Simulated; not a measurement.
A run of the program:

The input input.yaml:

```yaml
crystal:
  lattice:
    - [2.813237, 0.039408, -0.032134]
    - [0.039408, 2.820705, -0.011292]
    - [-0.032134, -0.011292, 2.798752]
  atoms:
    - { symbol: Se, position: [0.0, 0.0, 0.0] }
kpoints:
  mp_grid: { grid: [9, 9, 9] }
scf:
  occupations: { method: fermi_dirac, width: 0.1 }
hamiltonian:
  xc: r2scan
  dispersion: d3bj
  pseudopotentials: { kind: all_electron, lapw: { basis_error: 0.001 } }
output:
  forces: true
  stress: true
  eigenvalues: true
```

Potentials or basis: all-electron LAPW, scalar-relativistic.

Launch:

```console
$ dft run input.yaml --threads 1 --pin off --max-ram 3072MiB --backend cpu --events-out ev --progress --plain --runs-dir out
```

Hardware: 1 thread of Intel(R) Xeon(R) Processor @ 2.70GHz, with other jobs on the host.

**Question.** Estimate the wall time of this run.

**Answer.** Run time: 19 s on 1 thread of Intel(R) Xeon(R) Processor @ 2.70GHz, with other jobs on the host, peak memory 0.44 GiB. Counts: scf iterations 7, plane waves 151, k points 365, bands 16.
